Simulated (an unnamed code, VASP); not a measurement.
## HgS in VASP and in the unnamed code

Contents of INCAR:

```
SYSTEM = HgS
  PREC = Accurate
  ENCUT = 600
  EDIFF = 1E-6
  ISMEAR = 0
  SIGMA = 0.1
  LREAL = .False.
  LASPH = .True.
  NELM = 60
  ALGO = Normal
  ISIF = 3
  LWAVE = .False.
  LCHARG = .False.
  GGA = PE
  IVDW = 12
  IBRION = 2
  NSW = 100
  EDIFFG = -0.005
```

KPOINTS

```
Automatic mesh
0
Gamma
  14 14 14
  0 0 0
```

File POSCAR:

```
HgS
1.0
    0.0000000000      2.7907650000      2.7907650000
    2.7907650000      0.0000000000      2.7907650000
    2.7907650000      2.7907650000      0.0000000000
Hg S
1 1
Direct
    0.0000000000      0.0000000000      0.0000000000
    0.5000000000      0.5000000000      0.5000000000
```

Input for the unnamed code:

```yaml
crystal:
  lattice:
    - [0.0, 2.790765, 2.790765]
    - [2.790765, 0.0, 2.790765]
    - [2.790765, 2.790765, 0.0]
  atoms:
    - { symbol: Hg, position: [0.0, 0.0, 0.0] }
    - { symbol: S, position: [0.5, 0.5, 0.5] }
basis:
  ecutwfc: 420
kpoints:
  mp_grid: { grid: [14, 14, 14] }
hamiltonian:
  xc: pbe
  dispersion: d3bj
scf:
  occupations: { method: gaussian, width: 0.1 }
output:
  forces: true
  stress: true
  eigenvalues: true
  write_density: true
  write_potential: true
  elf: true
  volumetric_format: npy
relax:
  adjacent_minimum: "off"
  f_tol: 0.005
  max_steps: 80
  cell: { stress_tol: 0.05 }
```

Measurements of this composition are mostly on another form, of space group No. 152.

Alike in both runs: task relaxation of cell and atoms; functional PBE; dispersion D3(BJ); k mesh 14 × 14 × 14; occupations gaussian, width 0.1 eV; no spin polarisation.

|  | VASP | unnamed code |
| --- | --- | --- |
| version | VASP 6.6.1 | unnamed code |
| potentials or method | VASP PAW PBE potentials, release 64 (Hg, S) | scalar-relativistic, plane waves, PAW |
| plane-wave cutoff (eV) | 600 | 420 |
| valence electrons in the cell | 18 | 26 |

The unnamed code gave:

```
gap on the k mesh at the Fermi level, each at its own relaxed structure (eV) : none
relaxed volume (Å³/atom)                                                     : 20.68
relaxed cell length with the largest relative difference (Å)                 : 3.882
energy change over the relaxation (meV/atom)                                 : -12
```

What did VASP give for the same quantities?

gap on the k mesh at the Fermi level, each at its own relaxed structure (eV): none; relaxed volume (Å³/atom): 20.80; relaxed cell length with the largest relative difference (Å): 3.890; energy change over the relaxation (meV/atom): -9.

A gap of «none» marks a metal or a gap that the smearing closes. The two sets of potentials don't hold the same shells in valence.

Caveats: pairwise dispersion overbinds metals, which lowers pressure and volume. The runs have no spin-orbit coupling, so splittings on Hg are missing.

Time and hardware:

|  | VASP | unnamed code |
| --- | --- | --- |
| wall time | not given | 23 s |
| run on | 1 core | 1 thread |
| processor | Intel Xeon Platinum 8559C (Emerald Rapids) | Arm Neoverse V1 |
| launch command | `mpirun -np 1 vasp_std > vasp.out` | `dft run input.yaml --threads 1 --pin off --max-ram 2560MiB --backend cpu --events-out ev --progress --plain --runs-dir out` |

Each run was timed once on a shared host, so it is rough. The unnamed code's time covers its whole relaxation, of 5 steps. The unnamed code was a development build. These times show the scale of the cost.
